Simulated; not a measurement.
LiCl with a Cl vacancy — gradients around a point defect

Defect: a Cl vacancy, cell charge +1, 53 atoms; a supercell of LiCl (rock salt type, Fm-3m) built from a computed structure from the Materials Project (it need not be an observed phase), with the ions relaxed around the defect (PBE).

Space group Fm-3m (No. 225); a = 15.2527 Å.

| site | Wyckoff | site symmetry | x | y | z |
| --- | --- | --- | --- | --- | --- |
| Li1 | 32f | .3m | 0.3329 | 0.8329 | 0.8329 |
| Li2 | 24e | 4m.m | 0.5000 | 0.0000 | 0.8164 |
| Li6 | 48h | m.m2 | 0.8327 | 0.1673 | 0.0000 |
| Li27 | 4a | m-3m | 0.0000 | 0.5000 | 0.5000 |
| Cl28 | 48i | m.m2 | 0.6635 | 0.1635 | 0.0000 |
| Cl31 | 32f | .3m | 0.8336 | 0.1664 | 0.1664 |
| Cl41 | 24e | 4m.m | 0.0000 | 0.5000 | 0.3361 |

One atom of each set is listed; the run and its k-mesh use a cell of 53 atoms with edges of 10.79, 10.79, 10.79 Å.

The vacancy sits at fractional position (0.5000, 0.0000, 0.0000).

Computed with an electronic-structure code: DFT, PBE, plane waves and PAW, scalar-relativistic, 420 eV cutoff, Γ-centred 2×2×2 k-points, Fermi–Dirac smearing 0.01 eV, cell charge +1.

Conventions: |V_zz| ≥ |V_yy| ≥ |V_xx|, η = (V_xx − V_yy)/V_zz, C_Q = eQV_zz/h.

Moments used: Q(7Li) = -40.10 mb; Q(35Cl) = -81.12 mb.

**Question.** What gradients do the nuclei at and around the defect feel?

**Answer.** The run is not spin-polarised.

| site | atoms alike | distance (Å) | V_zz (10²¹ V/m²) | η | C_Q (MHz) |
| --- | --- | --- | --- | --- | --- |
| Li2 | 6 | 2.80 | 0.068 | 0.00 | -0.066 |
| Cl28 | 12 | 3.53 | -1.10 | 0.42 | 2.15 |
| Li1 | 8 | 4.41 | -0.006 | 0.00 | 0.006 |
| Cl41 | 6 | 5.13 | 0.23 | 0.00 | -0.443 |
| Li6 | 12 | 5.68 | -0.020 | 0.18 | 0.020 |
| Cl31 | 8 | 6.23 | -0.33 | 0.00 | 0.655 |
| Li27 | 1 | 7.63 | 0.00 | – | 0 |

In the pure host every site is cubic and has no gradient, so all of these come from the defect and its images; values under about 0.05 can also be noise of the relaxation.

The defect repeats with the cell of 53 atoms, so it feels its images. Li6, Cl31 and Li27 lie about as near to a second image as to the first, so V_zz and η there (zeros too) aren't those beside a lone defect. A uniform background compensates the cell's charge. With these PAW files V_zz is typically within 2 to 3 % of all-electron values, but misses above 10 % occur on Li.

Cost: the run behind this (53 atoms in its input) took 2.4 min of wall time on one thread of Arm Neoverse V1, with a peak memory of 1.5 GiB. The command was `dft run input.yaml --threads 1 --pin off --max-ram 3072MiB --backend cpu --events-out ev --progress --plain --runs-dir out`. The machine was shared, so the time is rough. The program was a development build.
